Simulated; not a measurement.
## TaCo3: the effect of functional

Crystal: TaCo3.

```
CELL_PARAMETERS angstrom
3.67000 0.00000 0.00000
0.00000 3.67000 0.00000
0.00000 0.00000 3.67000
ATOMIC_POSITIONS crystal
Ta 0.00000 0.00000 0.00000
Co 0.50000 0.50000 0.00000
Co 0.50000 0.00000 0.50000
Co 0.00000 0.50000 0.50000
```

Alike in all runs:

* Program: an electronic-structure code
* Task: projected density of states
* Potentials or basis: built-in PAW
* k mesh: 4 × 4 × 4
* Occupations: fermi-dirac, width 0.05 eV
* Spin: collinear spin, ferromagnetic start
* Starting moments: [0.0, 2.0, 2.0, 2.0] μB

Problem. One run gave: moment 1.17 μB. Which functional did it use?
A. r2SCAN0
B. PBE0
C. HSE06
D. PBEsol
E. r2SCAN

Solution. D.

```tsv
functional	cutoff	moment (μB)
PBEsol	420 eV	1.17
r2SCAN	500 eV	1.93
HSE06	420 eV	1.94
PBE0	420 eV	1.94
r2SCAN0	500 eV	1.94
```

Caveats: all runs use coarse meshes; the density of states is complete only up to the lowest level of the last band computed; the magnetic or orbital state may not be the lowest (some runs).

Not every run made on this cell is shown here.

Run times: 5 timed runs behind this (inputs of 4 atoms) needed 5.6 s to 2 min of wall time each (median 57 s), on 2 threads of Arm Neoverse V1. The hosts were shared, so the times are rough. The program was a development build.
